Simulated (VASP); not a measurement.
HgSe: single point with LDA

Crystal: HgSe.

```xyz
2
Lattice="0.0000 2.9046 2.7594 2.9046 0.0000 2.7594 2.9046 2.9046 0.0000" Properties=species:S:1:pos:R:3 pbc="T T T"
Hg    0.0000    0.0000    0.0000
Se    2.9046    2.9046    2.7594
```

Measurements of this composition are mostly on another form, of space group No. 216.

The cell isn't the ideal one: strain +0.000 along x and y, -0.050 along z, atoms carried along.

* Program: VASP 6.6.1
* Task: single point
* Functional: LDA
* Potentials or basis: VASP PAW LDA potentials, release 64 (Hg, Se)
* Cutoff: 520 eV
* k mesh: 14 × 14 × 14
* Occupations: gaussian, width 0.15 eV
* Spin: no spin polarisation
* Dipole correction: no
* Further INCAR settings: ALGO = Fast; EDIFF = 1e-07; NBANDS = 16

- Pressure: -2.7 GPa
- Band gap on the k mesh: none (metal or under the smearing width)

Stress tensor (GPa, compression positive):
```
-3.71  0.00  0.00
 0.00 -3.71  0.00
 0.00  0.00 -0.66
```

Levels at points of the mesh, in eV from the Fermi level:
```tsv
k point	band 6	band 7	band 8	band 9	band 10	band 11	band 12	band 13
(0.00, 0.00, 0.00)	-6.39	-1.36	-1.31	-0.94	-0.94	9.18	9.18	9.29
(0.50, 0.00, 0.00)	-6.19	-5.23	0.09	0.37	2.64	4.68	4.79	5.32
(0.50, 0.50, 0.00)	-5.55	-4.58	-2.59	-2.59	-2.40	5.86	9.63	9.99
(0.50, 0.00, 0.50)	-5.60	-4.52	-2.71	-2.18	-2.17	6.19	9.22	9.62
```

Wall time 91 s on 1 thread of Intel(R) Xeon(R) Platinum 8488C (Sapphire Rapids), on a shared host, peak memory 0.3 GiB.

The run has no spin-orbit coupling, so splittings on Hg are missing.
